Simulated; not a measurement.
## Ti3InC: convergence with k mesh

Ti3InC:

```
In Ti C
1.0
     4.23556    0.00000    0.00000
     0.00000    4.23556    0.00000
     0.00000    0.00000    4.23556
In Ti C
1 3 1
Direct
  0.00000 0.00000 0.00000
  0.00000 0.50000 0.50000
  0.50000 0.00000 0.50000
  0.50000 0.50000 0.00000
  0.50000 0.50000 0.50000
```

The cell comes from a database or a generator and needn't be the stable form of this composition.

| Quantity | Value |
| --- | --- |
| Program | unnamed code |
| Task | convergence study |
| Functional | r2SCAN |
| Potentials or basis | PseudoDojo standard (PBE files) |
| Cutoff | 1143 eV |
| Density cutoff | 4572 eV |
| k mesh | 2 × 2 × 2 |
| Occupations | gaussian, width 0.1 eV |
| Spin | no spin polarisation |

These are the settings of the first run; the series varies k mesh, with any setting tied to it.

Hardware: 2 threads of Arm Neoverse V1, on a shared host.

The values tried are 2 × 2 × 2, 3 × 3 × 3, 4 × 4 × 4, 5 × 5 × 5, 6 × 6 × 6, 7 × 7 × 7, 9 × 9 × 9, 10 × 10 × 10, loosest first. From which on does the energy stay within 1 meV/atom of the tightest run that finished?

From 6 × 6 × 6 on.

```
      k mesh  energy less the tightest run, at zero smearing (meV/atom)  pressure (GPa)  SCF cycles  CPU time (s)  peak memory (GiB)
   2 × 2 × 2                                                      85.71           -0.56           9           7.6               0.68
   3 × 3 × 3                                                       8.35           -1.36           8           7.4               0.68
   4 × 4 × 4                                                       1.05           -1.58           7            13               0.73
   5 × 5 × 5                                                       1.66           -1.56           9            14               0.73
   6 × 6 × 6                                                      -0.21           -1.59           9            23               0.78
   7 × 7 × 7                                                       0.03           -1.60           9            23               0.78
   9 × 9 × 9                                                      -0.11           -1.60           9            39               0.84
10 × 10 × 10                                                       0.00           -1.60           9            61               0.93
```

Against the tightest run, the pressure stays within 0.1 GPa from 4 × 4 × 4 on. Meshes of other sizes hit other points, so gaps and Fermi surfaces needn't settle smoothly. The tightest run that finished is the yardstick and may itself not be fully converged.

Caveat, for the tightest run too: the meta-GGA runs on potentials made for a GGA; the potentials were made for another functional, which shifts forces and pressure.
